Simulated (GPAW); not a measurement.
# SrO (Fm-3m) in GPAW: further runs

The runs below take SrO through equation of state, band structure, one-shot levels of the hybrid HSE06, with vdW-DF, r2SCAN, LDA, PBE.

Everything below comes from runs of GPAW 26.7.0. Logs are shortened: lines on timing, memory, paths and dates and some standing lists are left out, and cuts for length are marked. The log counts tension as positive stress, the text compression.

**1. The crystal as given**

It takes space group Fm-3m (No. 225, cubic). The conventional cell has a = 5.133 Å, b = 5.133 Å, c = 5.133 Å, α = 90.00°, β = 90.00°, γ = 90.00°. Sr (site symmetry m-3m) is surrounded by 6 O at 2.57 Å. Around O (site symmetry m-3m) lie 6 Sr at 2.57 Å.

**2. Equation of state, vdW-DF**

Contents of run.py:

```python
from ase.eos import EquationOfState
from ase.io import Trajectory, read
from ase.units import GPa
from gpaw import GPAW, PW

atoms = read('SrO.cif')

traj = Trajectory('eos.traj', 'w')
volumes, energies = [], []
for x in [0.94, 0.96, 0.98, 1.0, 1.02, 1.04, 1.06]:
    a = atoms.copy()
    a.set_cell(atoms.cell * x**(1 / 3), scale_atoms=True)
    calc = GPAW(mode=PW(800),
                xc={'name': 'vdW-DF', 'backend': 'libvdwxc'},
                kpts={'size': (7, 7, 7), 'gamma': True},
                occupations={'name': 'fermi-dirac', 'width': 0.05},
                nbands=16,
                convergence={'density': 1e-05, 'energy': 1e-05},
                maxiter=150,
                txt=f'eos-{x:.2f}.txt')
    a.calc = calc
    energies.append(a.get_potential_energy(force_consistent=True))
    volumes.append(a.get_volume())
    calc.write(f'eos-{x:.2f}.gpw')
    traj.write(a)
    print(f'{x:.2f} {volumes[-1]:10.4f} A^3 {energies[-1]:14.6f} eV', flush=True)

v0, e0, B = EquationOfState(volumes, energies, eos='birchmurnaghan').fit()
print(f'V0 = {v0:.4f} A^3, E0 = {e0:.6f} eV, B0 = {B / GPa:.2f} GPa')
```

Contents of SrO.cif:

```cif
data_SrO
_cell_length_a 3.62929627
_cell_length_b 3.62929627
_cell_length_c 3.62929627
_cell_angle_alpha 60.00000000
_cell_angle_beta 60.00000000
_cell_angle_gamma 60.00000000
_space_group_name_H-M_alt 'P1'
_space_group_name_Hall 'P 1'
_space_group_IT_number 1
loop_
_space_group_symop_operation_xyz
'x,y,z'
loop_
_atom_site_label
_atom_site_type_symbol
_atom_site_symmetry_multiplicity
_atom_site_Wyckoff_symbol
_atom_site_fract_x
_atom_site_fract_y
_atom_site_fract_z
_atom_site_occupancy
Sr1 Sr 1 a 0.5000000000 0.5000000000 0.5000000000 1
O1 O 1 a 0.0000000000 0.0000000000 0.0000000000 1
```

Potentials or basis: GPAW PAW data sets (gpaw-data 1.2.1), pw.

Command:

```
> OMP_NUM_THREADS=1 python run.py
```

The program printed:

```text
__  _  _
 | _ |_)|_||  |
 |__||  | ||/\| - 26.7.0

Input parameters:
  mode=PW(ecut=800.0),
  convergence={'density': 1e-05, 'energy': 1e-05},
  kpts=MonkhorstPack(size=(7, 7, 7), gamma=True),
  maxiter=150,
  nbands=16,
  occupations=Occupations(name='fermi-dirac', width=0.05),
  xc=XC(name='vdW-DF', backend='libvdwxc')

Diagonalizing LCAO Hamiltonian
Converting LCAO to pw mode

                  Sr

       O

Atoms  # Å, Bohr magnetons
|   | symbol |        x |        y |        z |    initial magnetic moments |
|---|--------|----------|----------|----------|-----------------------------|
| 0 |     Sr | 3.555208 | 2.052600 | 1.451408 | ( 0.0000,  0.0000,  0.0000) |
| 1 |      O | 0.000000 | 0.000000 | 0.000000 | ( 0.0000,  0.0000,  0.0000) |

Unit cell  # Å
| periodic |        x |        y |        z |  lengths |    angles |
|----------|----------|----------|----------|----------|-----------|
|      yes | 3.555208 | 0.000000 | 0.000000 | 3.555208 | 60.000000 |
|      yes | 1.777604 | 3.078901 | 0.000000 | 3.555208 | 60.000000 |
|      yes | 1.777604 | 1.026300 | 2.902815 | 3.555208 | 60.000000 |

Number of symmetries: 48
Symmetry operations  # r_c * U_cc + t_c -> r_c
|    | kind |            matrix            |
|----|------|------------------------------|
|  0 |  σ   |  1, 0, 0,  1, 0,-1,  1,-1, 0 |
|  1 |  C2  |  1, 0, 0,  1,-1, 0,  1, 0,-1 |
|  2 |  E   |  1, 0, 0,  0, 1, 0,  0, 0, 1 |
|  3 |  σ   |  1, 0, 0,  0, 0, 1,  0, 1, 0 |
|  4 |  C4  |  1, 0,-1,  1, 0, 0,  1,-1, 0 |
|  5 |  S6  |  1, 0,-1,  1,-1, 0,  1, 0, 0 |
|  6 |  σ   |  1, 0,-1,  0, 1,-1,  0, 0,-1 |
|  7 |  C3  |  1, 0,-1,  0, 0,-1,  0, 1,-1 |
|  8 |  S6  |  1,-1, 0,  1, 0, 0,  1, 0,-1 |
|  9 |  C4  |  1,-1, 0,  1, 0,-1,  1, 0, 0 |
| 10 |  C3  |  1,-1, 0,  0,-1, 1,  0,-1, 0 |
| 11 |  σ   |  1,-1, 0,  0,-1, 0,  0,-1, 1 |
| 12 |  σ   |  0, 1, 0,  1, 0, 0,  0, 0, 1 |
| 13 |  C4  |  0, 1, 0,  0, 1,-1, -1, 1, 0 |
| 14 |  C3  |  0, 1, 0,  0, 0, 1,  1, 0, 0 |
| 15 |  S6  |  0, 1, 0, -1, 1, 0,  0, 1,-1 |
| 16 |  C2  |  0, 1,-1,  1, 0,-1,  0, 0,-1 |
| 17 |  σ   |  0, 1,-1,  0, 1, 0, -1, 1, 0 |
| 18 |  S4  |  0, 1,-1,  0, 0,-1,  1, 0,-1 |
| 19 |  C4  |  0, 1,-1, -1, 1, 0,  0, 1, 0 |
| 20 |  C3  |  0, 0, 1,  1, 0, 0,  0, 1, 0 |
| 21 |  σ   |  0, 0, 1,  0, 1, 0,  1, 0, 0 |
| 22 |  S6  |  0, 0, 1,  0,-1, 1, -1, 0, 1 |
| 23 |  C4  |  0, 0, 1, -1, 0, 1,  0,-1, 1 |
| 24 |  S4  |  0, 0,-1,  1, 0,-1,  0, 1,-1 |
| 25 |  C3  |  0, 0,-1,  0, 1,-1,  1, 0,-1 |
| 26 |  C2  |  0, 0,-1,  0,-1, 0, -1, 0, 0 |
| 27 |  S6  |  0, 0,-1, -1, 0, 0,  0,-1, 0 |
| 28 |  S4  |  0,-1, 1,  1,-1, 0,  0,-1, 0 |
| 29 |  C4  |  0,-1, 1,  0, 0, 1, -1, 0, 1 |
| 30 |  C2  |  0,-1, 1,  0,-1, 0,  1,-1, 0 |
| 31 |  σ   |  0,-1, 1, -1, 0, 1,  0, 0, 1 |
| 32 |  C3  |  0,-1, 0,  1,-1, 0,  0,-1, 1 |
| 33 |  S6  |  0,-1, 0,  0, 0,-1, -1, 0, 0 |
| 34 |  S4  |  0,-1, 0,  0,-1, 1,  1,-1, 0 |
| 35 |  C2  |  0,-1, 0, -1, 0, 0,  0, 0,-1 |
| 36 |  C2  | -1, 1, 0,  0, 1, 0,  0, 1,-1 |
| 37 |  S6  | -1, 1, 0,  0, 1,-1,  0, 1, 0 |
| 38 |  S4  | -1, 1, 0, -1, 0, 1, -1, 0, 0 |
| 39 |  C3  | -1, 1, 0, -1, 0, 0, -1, 0, 1 |
| 40 |  S6  | -1, 0, 1,  0, 0, 1,  0,-1, 1 |
| 41 |  C2  | -1, 0, 1,  0,-1, 1,  0, 0, 1 |
| 42 |  C3  | -1, 0, 1, -1, 1, 0, -1, 0, 0 |
| 43 |  S4  | -1, 0, 1, -1, 0, 0, -1, 1, 0 |
| 44 |  C2  | -1, 0, 0,  0, 0,-1,  0,-1, 0 |
| 45 |  i   | -1, 0, 0,  0,-1, 0,  0, 0,-1 |
| 46 |  σ   | -1, 0, 0, -1, 1, 0, -1, 0, 1 |
| 47 |  C2  | -1, 0, 0, -1, 0, 1, -1, 1, 0 |

BZ-sampling:
  Number of BZ points: 343
  Number of IBZ points: 20

  Monkhorst-Pack size: [7, 7, 7]
  Monkhorst-Pack shift: [0, 0, 0]

K-points  # in reciprocal-cell coordinates
|     |                                coordinates |     weight |
|-----|--------------------------------------------|------------|
|   0 | (  0.00000000,   0.00000000,   0.00000000) | 0.00291545 |
|   1 | (  0.14285714,   0.14285714,   0.00000000) | 0.01749271 |
|   2 | (  0.14285714,   0.14285714,   0.14285714) | 0.02332362 |
|   3 | (  0.28571429,   0.14285714,   0.14285714) | 0.03498542 |
|   4 | (  0.28571429,   0.28571429,   0.00000000) | 0.01749271 |
|   5 | (  0.28571429,   0.28571429,   0.14285714) | 0.06997085 |
|   6 | (  0.28571429,   0.28571429,   0.28571429) | 0.02332362 |
|   7 | (  0.42857143,  -0.28571429,  -0.28571429) | 0.03498542 |
|   8 | (  0.42857143,   0.28571429,  -0.42857143) | 0.13994169 |
|   9 | (  0.42857143,   0.28571429,  -0.28571429) | 0.06997085 |
| ... |                                            |            |
|  19 | (  0.42857143,   0.42857143,   0.42857143) | 0.02332362 |

Plane wave coefficients: 1647
Cutoff: 800.0 eV

Spin-components: 1 (collinear spins)
Bands:           16
Projectors:      10
Spin-degeneracy: 2
Datatype:        complex128

Parallelization:
  kpt:    1
  domain: 1
  band:   1

Density:
  Valence electrons: 16.0
  Components: 1
  Grid points: [24 24 24]
  Charge: 0.0  # |e|

Potential:
  Grid points: [24 24 24]

species:
  Sr:
    name:    Strontium
    Z:       38.0
    valence: 10
    core:    28
    charge:  0.0  # [|e|]
    compensation charges:
      type: gauss
      rc: 0.40  # [Å]
      lmax: 2
    cutoffs:
      filter: 2.39  # [Å]
      core: 1.85  # [Å]
    projectors
    | kind |    occ | energy [eV] | rcut [Å] |
    |------|--------|-------------|----------|
    |   4s |  2.000 |     -40.905 |    1.291 |
    |   5s |  2.000 |      -3.490 |    1.291 |
    |   4p |  6.000 |     -22.848 |    1.291 |
    |    p |        |       4.363 |    1.291 |
    |    d |        |       0.000 |    1.254 |

    Using partial waves for Sr as LCAO basis

  O:
    name:    Oxygen
    Z:       8.0
    valence: 6
    core:    2
    charge:  0.0  # [|e|]
    compensation charges:
      type: gauss
      rc: 0.21  # [Å]
      lmax: 2
    cutoffs:
      filter: 1.17  # [Å]
      core: 0.83  # [Å]
    projectors
    | kind |    occ | energy [eV] | rcut [Å] |
    |------|--------|-------------|----------|
    |   2s |  2.000 |     -23.998 |    0.688 |
    |   2p |  4.000 |      -8.969 |    0.598 |
    |    s |        |       3.214 |    0.688 |
    |    p |        |      18.243 |    0.598 |
    |    d |        |       0.000 |    0.619 |

    Using partial waves for O as LCAO basis

Reference energy: -88544.239313  # eV

eigensolver:
  PPCG
  Converge bands: occupied
  niter=2

density mixing:
  MSR1-Mixer
  Pratt-step length: 0.05
  Maximum mixing coefficient: 0.75
  Old densities: 10
  SVD Regularization: 0.005
  Good broyden scale: 1.0
  Trust region scale: 1.0
  Backstep threshold: 4.0
  History deletion threshold: 6.0
  Fourier metric: weight=20.0, sigma=0.015

occupation numbers:
  Fermi-Dirac:
    width: 0.0500  # eV

poisson solver:
  ecut: 6400.0  # eV

xc functional:
  name: vdW-DF with libvdwxc
  Mode: serial
  Semilocal: GGA_X_PBE_R+LDA_C_PW with 2 nearest neighbor stencil
  Local blocksize: 48 x 48 x 48
  PAW datasets: revPBE

convergence criteria:
- Maximum integral of absolute [dens]ity change: 1e-05 electrons / valence electron
- Maximum [total energy] change in last 3 cyles: 1e-05 eV / valence electron
- Maximum integral of absolute [eigenst]ate change: 4e-08 eV^2 / valence electron
maximum number of iterations: 150

SCF iterations
|iter     | |      energy | eigst |  dens |
|---------|-|-------------|-------|-------|
|iter:   1| |  -62.352928 | +0.40 |       |
|iter:   2| |  -61.751316 | -2.04 | -0.89 |
|iter:   3| |  -60.437690 | -1.06 | -0.95 |
|iter:   4| |  -60.442969 | -2.74 | -1.43 |
|iter:   5| |  -60.462102 | -3.03 | -1.66 |
|iter:   6| |  -60.461812 | -4.72 | -2.68 |
|iter:   7| |  -60.461931 | -5.26 | -3.08 |
|iter:   8| |  -60.461942c| -6.33 | -3.65 |
|iter:   9| |  -60.461942c| -7.77c| -4.50 |
|iter:  10| |  -60.461942c| -8.31c| -5.04c|

Converged in 10 steps
Energy contributions relative to reference atoms: (reference = -88544.239313)

Energy contributions:
  Kinetic:          30.067438
  Coulomb:         -24.911011
  Zero:             -0.302222
  External:          0.000000
  Xc:              -65.316146
  Entropy:          -0.000000
  Spinorbit:         0.000000
  ----------------------------
  Free energy:     -60.461942
  Extrapolated:    -60.461942

dipole moment: (-19.941676, -11.513332, -8.141155)  # |e|*Ang

Fermi level: 6.751
Eigenvalues  # (at kpt = [0.000, 0.000, 0.000])
| band index |      eig [eV] | occ [0-2] |
|------------|---------------|-----------|
|          0 |       -26.456 |     2.000 |
|          1 |        -9.376 |     2.000 |
|          2 |        -8.081 |     2.000 |
|          3 |        -8.081 |     2.000 |
|          4 |        -8.081 |     2.000 |
|          5 |         5.708 |     2.000 |
[... 8 lines left out ...]
|         14 |        18.949 |     0.000 |
|         15 |        30.071 |     0.000 |

Gap: 3.629 eV
Transition (v -> c):
  (s=0, k=0, n=7, [0.00, 0.00, 0.00]) -> (s=0, k=16, n=8, [0.43, 0.43, 0.00])
Direct/indirect transitions are different
Direct gap: 3.672 eV
Transition at: (s=0, k=16, n=7, [0.43, 0.43, 0.00])
# Writing to eos-0.94.gpw (mode='')
```

It took 72 s on 1 thread of Arm Neoverse V2, shared host; peak memory 0.33 GiB.

Results:

```yaml
Equilibrium_volume: "18.22 Å³/atom (rough: see the caveat)"
Bulk_modulus: 78 GPa (rough)
```

Energy against volume, from the lowest point:
```
volume (Å³/atom)  energy (meV/atom)
          15.887              93.22
          16.225              65.17
          16.563              42.80
          16.901              25.59
          17.239              13.06
          17.577               4.69
          17.915               0.00
```

Caveat: the minimum lies near or beyond the end of the volumes run; the PAW data sets were made with another functional, which shifts forces and pressure a little.

**3. Equation of state, r2SCAN**

Edit run.py of step 2 so:

```diff
@@ -1 +1,3 @@
+import spglib
+from ase import Atoms
 from ase.eos import EquationOfState
@@ -6,2 +8,5 @@
 atoms = read('SrO.cif')
+cell, positions, numbers = spglib.find_primitive(
+    (atoms.cell[:], atoms.get_scaled_positions(), atoms.numbers), symprec=1e-4)
+atoms = Atoms(numbers, cell=cell, scaled_positions=positions, pbc=True)
 
@@ -13,3 +18,3 @@
     calc = GPAW(mode=PW(800),
-                xc={'name': 'vdW-DF', 'backend': 'libvdwxc'},
+                xc='MGGA_X_R2SCAN+MGGA_C_R2SCAN',
                 kpts={'size': (7, 7, 7), 'gamma': True},
@@ -23,5 +28,6 @@
     volumes.append(a.get_volume())
+    p = -a.get_stress()[:3].mean() / GPa
     calc.write(f'eos-{x:.2f}.gpw')
     traj.write(a)
-    print(f'{x:.2f} {volumes[-1]:10.4f} A^3 {energies[-1]:14.6f} eV', flush=True)
+    print(f'{x:.2f} {volumes[-1]:10.4f} A^3 {energies[-1]:14.6f} eV {p:9.3f} GPa', flush=True)
```

Contents of SrO.cif:

```cif
data_SrO
_cell_length_a 5.13260000
_cell_length_b 5.13260000
_cell_length_c 5.13260000
_cell_angle_alpha 90.00000000
_cell_angle_beta 90.00000000
_cell_angle_gamma 90.00000000
_space_group_name_H-M_alt 'Fm-3m'
_space_group_name_Hall '-F 4 2 3'
_space_group_IT_number 225
loop_
_space_group_symop_operation_xyz
'x,y,z'
'-x,-y,-z'
'-y,x,z'
'y,-x,-z'
'-x,-y,z'
'x,y,-z'
'y,-x,z'
'-y,x,-z'
'x,-y,-z'
'-x,y,z'
'-y,-x,-z'
'y,x,z'
'-x,y,-z'
'x,-y,z'
'y,x,-z'
'-y,-x,z'
'z,x,y'
'-z,-x,-y'
'z,-y,x'
'-z,y,-x'
'z,-x,-y'
'-z,x,y'
'z,y,-x'
'-z,-y,x'
'-z,x,-y'
'z,-x,y'
'-z,-y,-x'
'z,y,x'
'-z,-x,y'
'z,x,-y'
'-z,y,x'
'z,-y,-x'
'y,z,x'
'-y,-z,-x'
'x,z,-y'
'-x,-z,y'
'-y,z,-x'
'y,-z,x'
'-x,z,y'
'x,-z,-y'
'-y,-z,x'
'y,z,-x'
'-x,-z,-y'
'x,z,y'
'y,-z,-x'
'-y,z,x'
'x,-z,y'
'-x,z,-y'
'x,y+1/2,z+1/2'
'-x,-y+1/2,-z+1/2'
'-y,x+1/2,z+1/2'
'y,-x+1/2,-z+1/2'
[... 63 lines left out ...]
'-z+1/2,y,-x+1/2'
'z+1/2,-x,-y+1/2'
'-z+1/2,x,y+1/2'
'z+1/2,y,-x+1/2'
'-z+1/2,-y,x+1/2'
'-z+1/2,x,-y+1/2'
'z+1/2,-x,y+1/2'
'-z+1/2,-y,-x+1/2'
'z+1/2,y,x+1/2'
'-z+1/2,-x,y+1/2'
'z+1/2,x,-y+1/2'
'-z+1/2,y,x+1/2'
'z+1/2,-y,-x+1/2'
'y+1/2,z,x+1/2'
'-y+1/2,-z,-x+1/2'
'x+1/2,z,-y+1/2'
'-x+1/2,-z,y+1/2'
'-y+1/2,z,-x+1/2'
'y+1/2,-z,x+1/2'
'-x+1/2,z,y+1/2'
'x+1/2,-z,-y+1/2'
'-y+1/2,-z,x+1/2'
'y+1/2,z,-x+1/2'
'-x+1/2,-z,-y+1/2'
'x+1/2,z,y+1/2'
'y+1/2,-z,-x+1/2'
'-y+1/2,z,x+1/2'
'x+1/2,-z,y+1/2'
'-x+1/2,z,-y+1/2'
'x+1/2,y+1/2,z'
'-x+1/2,-y+1/2,-z'
'-y+1/2,x+1/2,z'
'y+1/2,-x+1/2,-z'
'-x+1/2,-y+1/2,z'
'x+1/2,y+1/2,-z'
'y+1/2,-x+1/2,z'
'-y+1/2,x+1/2,-z'
'x+1/2,-y+1/2,-z'
'-x+1/2,y+1/2,z'
'-y+1/2,-x+1/2,-z'
'y+1/2,x+1/2,z'
'-x+1/2,y+1/2,-z'
'x+1/2,-y+1/2,z'
'y+1/2,x+1/2,-z'
'-y+1/2,-x+1/2,z'
'z+1/2,x+1/2,y'
'-z+1/2,-x+1/2,-y'
'z+1/2,-y+1/2,x'
'-z+1/2,y+1/2,-x'
'z+1/2,-x+1/2,-y'
'-z+1/2,x+1/2,y'
'z+1/2,y+1/2,-x'
'-z+1/2,-y+1/2,x'
'-z+1/2,x+1/2,-y'
'z+1/2,-x+1/2,y'
'-z+1/2,-y+1/2,-x'
'z+1/2,y+1/2,x'
'-z+1/2,-x+1/2,y'
'z+1/2,x+1/2,-y'
'-z+1/2,y+1/2,x'
'z+1/2,-y+1/2,-x'
'y+1/2,z+1/2,x'
'-y+1/2,-z+1/2,-x'
'x+1/2,z+1/2,-y'
'-x+1/2,-z+1/2,y'
'-y+1/2,z+1/2,-x'
'y+1/2,-z+1/2,x'
'-x+1/2,z+1/2,y'
'x+1/2,-z+1/2,-y'
'-y+1/2,-z+1/2,x'
'y+1/2,z+1/2,-x'
'-x+1/2,-z+1/2,-y'
'x+1/2,z+1/2,y'
'y+1/2,-z+1/2,-x'
'-y+1/2,z+1/2,x'
'x+1/2,-z+1/2,y'
'-x+1/2,z+1/2,-y'
loop_
_atom_site_label
_atom_site_type_symbol
_atom_site_symmetry_multiplicity
_atom_site_Wyckoff_symbol
_atom_site_fract_x
_atom_site_fract_y
_atom_site_fract_z
_atom_site_occupancy
Sr1 Sr 4 b 0.5000000000 0.0000000000 0.0000000000 1
O1 O 4 a 0.0000000000 0.0000000000 0.0000000000 1
```

Potentials or basis: GPAW PAW data sets (gpaw-data 1.2.1), pw.

Command:

```
> OMP_NUM_THREADS=1 python run.py
```

Wall time 3.2 min (1 thread of Arm Neoverse V2, shared host); peak memory 0.59 GiB.

Results (log left out):

```
Equilibrium volume : 17.29 Å³/atom (rough: see the caveat)
Bulk modulus       : 93 GPa (rough)
```

Energy against volume, from the lowest point:
```
volume (Å³/atom)  energy (meV/atom)
          15.887              38.33
          16.225              21.20
          16.563               9.48
          16.901               2.56
          17.239               0.00
          17.577               1.33
          17.915               6.22
```

Caveat: the PAW data sets were made with another functional, which shifts forces and pressure a little.

**4. Band structure, LDA**

Contents of run.py:

```python
from ase.dft.bandgap import bandgap
from ase.io import read, write
from ase.units import GPa
from gpaw import GPAW, PW, setup_paths

setup_paths.insert(0, '.')

atoms = read('POSCAR')

calc = GPAW(mode=PW(800),
            xc='LDA',
            kpts={'size': (7, 7, 7), 'gamma': True},
            occupations={'name': 'fermi-dirac', 'width': 0.05},
            nbands=16,
            convergence={'density': 1e-05, 'energy': 1e-05},
            maxiter=150,
            txt='gpaw.txt')
atoms.calc = calc
energy = atoms.get_potential_energy()
forces = atoms.get_forces()
stress = atoms.get_stress()
calc.write('gs.gpw')
write('result.traj', atoms)
print(f'Energy: {energy:.6f} eV')
print('Forces (eV/A):')
print(forces.round(4))
print('Stress (GPa):', (stress / GPa).round(3))
print('Fermi level:', round(calc.get_fermi_level(), 4), 'eV')
print(f'Gap: {bandgap(calc)[0]:.4f} eV, direct: {bandgap(calc, direct=True)[0]:.4f} eV')

path = atoms.cell.bandpath('GXWKGLUWLK,UX', npoints=80, eps=1e-4)
bs_calc = calc.fixed_density(kpts=path, symmetry='off', nbands=26,
                             convergence={'bands': 'CBM+6.0', 'eigenstates': 1e-6}, txt='bands.txt')
bs = bs_calc.band_structure()
bs.write('bs.json')
print(f'Gap on the path: {bandgap(bs_calc)[0]:.4f} eV')
```

Contents of POSCAR:

```
SrO
1.0
    0.0000000000      2.5663000000      2.5663000000
    2.5663000000      0.0000000000      2.5663000000
    2.5663000000      2.5663000000      0.0000000000
Sr O
1 1
Direct
    0.5000000000      0.5000000000      0.5000000000
    0.0000000000      0.0000000000      0.0000000000
```

Potentials or basis: PAW data sets generated in the run's folder for this functional, pw.

Command:

```
> gpaw-setup -f LDA O Sr
> OMP_NUM_THREADS=1 python run.py
```

Run time: 34 s. Hardware: 1 thread of Arm Neoverse V2, shared host; peak memory 0.26 GiB.

The run converged. Its results:

| Quantity | Value |
| --- | --- |
| Free energy | -13.6589 eV |
| Pressure | -3.2 GPa |
| Band gap on the k mesh | 3.30 eV, indirect (least direct gap 3.38 eV) |
| Band gap along the path | 3.20 eV, indirect (least direct gap 3.27 eV) |

Levels at the corners of the path, in eV from the valence-band top:
```csv
point,band 5,band 6,band 7,band 8,band 9,band 10,band 11,band 12
Γ,-13.72,0.00,0.00,0.00,3.85,6.20,6.20,6.20
X,-14.11,-0.40,-0.07,-0.07,3.20,7.86,10.16,10.31
W,-13.08,-1.13,-0.41,-0.41,5.96,5.96,8.72,11.31
K,-13.26,-0.95,-0.55,-0.44,4.72,7.85,8.82,10.26
Γ,-13.72,0.00,0.00,0.00,3.85,6.20,6.20,6.20
L,-12.44,-2.21,-1.11,-1.11,6.53,8.25,8.91,8.91
U,-13.26,-0.95,-0.55,-0.44,4.72,7.85,8.82,10.26
W,-13.08,-1.13,-0.41,-0.41,5.96,5.96,8.72,11.31
L,-12.44,-2.21,-1.11,-1.11,6.53,8.25,8.91,8.91
K,-13.26,-0.95,-0.55,-0.44,4.72,7.85,8.82,10.26
U,-13.26,-0.95,-0.55,-0.44,4.72,7.85,8.82,10.26
X,-14.11,-0.40,-0.07,-0.07,3.20,7.86,10.16,10.31
```

Caveat: the mesh misses the band edges, which the band path finds closer together.

(Continued in part 2 of 2.)
